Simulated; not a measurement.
**ScCd: convergence with basis error**

Input of the first run (basis error 0.03 eV/atom); the others differ in this setting and in those tied to it:

File input.yaml:

```yaml
crystal:
  lattice:
    - [3.52625559, 0.0, 0.0]
    - [0.0, 3.52625559, 0.0]
    - [0.0, 0.0, 3.52625559]
  atoms:
    - { symbol: Cd, position: [0.043331, -0.015163, 0.024774] }
    - { symbol: Sc, position: [0.509582, 0.480576, 0.505776] }
kpoints:
  mp_grid: { grid: [5, 5, 5] }
scf:
  occupations: { method: fermi_dirac, width: 0.05 }
hamiltonian:
  xc: pbe
  pseudopotentials: { kind: all_electron, lapw: { basis_error: 0.03 } }
output:
  forces: true
  stress: true
  eigenvalues: true
```

Potentials or basis: all-electron LAPW, scalar-relativistic.

Run with:

```console
$ dft run input.yaml --threads 1 --pin off --max-ram 3072MiB --backend cpu --events-out ev --progress --plain --runs-dir out
```

The cell isn't the ideal one: atoms moved at random, drawn with an rms of 0.15 Å.

The cell comes from a database or a generator and needn't be the stable form of this composition.

Hardware: 1 thread of Intel(R) Xeon(R) Processor @ 2.50GHz (Skylake/Cascade Lake), with other jobs on the host.

Problem. The values tried are 0.03 eV/atom, 0.01 eV/atom, 0.003 eV/atom, 0.001 eV/atom, 0.0003 eV/atom, 0.0001 eV/atom, loosest first. From which on does the energy stay within 1 meV/atom of the tightest run that finished?

Solution. From 0.003 eV/atom on.

```csv
basis error,"energy less the tightest run, at zero smearing (meV/atom)",pressure (GPa),SCF cycles,CPU time (s),peak memory (GiB)
0.03 eV/atom,5.13,1.47,10,21,0.27
0.01 eV/atom,1.58,1.43,10,21,0.28
0.003 eV/atom,0.42,1.42,10,20,0.3
0.001 eV/atom,0.13,1.42,10,35,0.34
0.0003 eV/atom,0.03,1.42,10,47,0.38
0.0001 eV/atom,0.00,1.42,10,68,0.42
```

Against the tightest run, the pressure stays within 0.1 GPa from 0.03 eV/atom on. The tightest run that finished is the yardstick and may itself not be fully converged.

Caveat, for the tightest run too: the k mesh is thin for a metal, which can move the energy by tens of meV per atom.

The runs don't all hold the same shells in valence.
